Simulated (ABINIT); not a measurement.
Runs of ABINIT 10.8.3 (patched build) on NbC (Niobocarbide). Symmetry: Fm-3m, No. 225, cubic system. Conventional cell: a = 4.469 Å, b = 4.469 Å, c = 4.469 Å, α = 90.00°, β = 90.00°, γ = 90.00°. Around Nb (site symmetry m-3m) lie 6 C at 2.23 Å. C (site symmetry m-3m) has 6 Nb at 2.23 Å as nearest neighbours. 

| task | level | potentials or basis | cell | k mesh | cutoff (eV) | fine-grid cutoff | mesh quality | gap on the mesh (eV) | pressure (GPa) | V0 of scaled cells (Å³/atom) | B0 (GPa) |
| --- | --- | --- | --- | --- | --- | --- | --- | --- | --- | --- | --- |
| equation of state | BP86+D3(BJ) | JTH PAW PBE v2.0 | as given | 10 × 10 × 10 | 544 | 1088.46 eV | not flagged | - | - | 10.72 | (b) |
| band structure | HCTH407 | JTH PAW PBE v2.0 | as given | 10 × 10 × 10 | 544 | 1088.46 eV | not flagged | none | (c) | - | - |
| band structure | LDA | PseudoDojo NC SR LDA v0.4.1 standard | as given | 10 × 10 × 10 | 1116 | - | not flagged | none | -8.7 | - | - |
| single point | LDA | JTH PAW LDA v2.0 | as given | 6 × 6 × 6 | 544 | 1088.46 eV | coarse | none | (a) | - | - |
| band structure | r2SCAN | JTH PAW PBE v2.0 | as given | 10 × 10 × 10 | 653 | 1251.72 eV | not flagged | none | 3.7 | - | - |
| band structure | SOGGA | JTH PAW PBE v2.0 | as given | 10 × 10 × 10 | 544 | 1088.46 eV | not flagged | none | -7.0 | - | - |
| equation of state | PBE | JTH PAW PBE v2.0 | as given | 10 × 10 × 10 | 544 | 1088.46 eV | not flagged | - | - | 11.27 | 299 |
| equation of state | BLYP+D3 | JTH PAW PBE v2.0 | as given | 10 × 10 × 10 | 544 | 1088.46 eV | not flagged | - | - | 11.27 | 293 |
| single point | PBE | JTH PAW PBE v2.0 | atoms moved at random, drawn with an rms of 0.05 Å | 10 × 10 × 10 | 517 | 1034.03 eV | not flagged | none | 3.2 | - | - |
| band structure | RPBE | JTH PAW PBE v2.0 | as given | 10 × 10 × 10 | 544 | 1088.46 eV | not flagged | none | 6.2 | - | - |
| single point | r2SCAN | JTH PAW PBE v2.0 | as given | 13 × 13 × 13 | 653 | 1251.72 eV | not flagged | none | 3.8 | - | - |
| single point | r2SCAN | JTH PAW PBE v2.0 | as given | 6 × 6 × 6 | 653 | 1251.72 eV | coarse | none | 3.5 | - | - |

Alike in all rows: no spin polarisation; smearing fermi-dirac 0.05 eV.

**Question.** Fill in the values left out.

**Answer.** (a) -9.9; (b) 332; (c) -5.3.

Caveats: some runs use coarse meshes; the PAW data sets were made with another functional, which shifts forces and pressure a little (some runs); pressures at fixed basis lie under the slope of the energies (some runs).

A k mesh can miss the band edges, and the runs leave out spin-orbit coupling on Nb.

A gap of «none» marks a metal or a gap under the smearing width.

Cost: 12 timed runs behind this (inputs of 2 atoms) needed 5.6 s to 2.7 min of wall time each (median 98 s), on one thread of Arm Neoverse V1. Among them: LDA single point, 5.6 s; RPBE band structure, 42 s; r2SCAN single point (2 runs), 31 s to 2.2 min each; BLYP+D3 equation of state, 1.7 min; LDA band structure, 1.8 min; r2SCAN band structure, 2.7 min. Launch command: `abinit run.abi > log 2>&1`. The times give a sense of scale, and aren't a controlled comparison. The hosts were shared, so the times are rough.
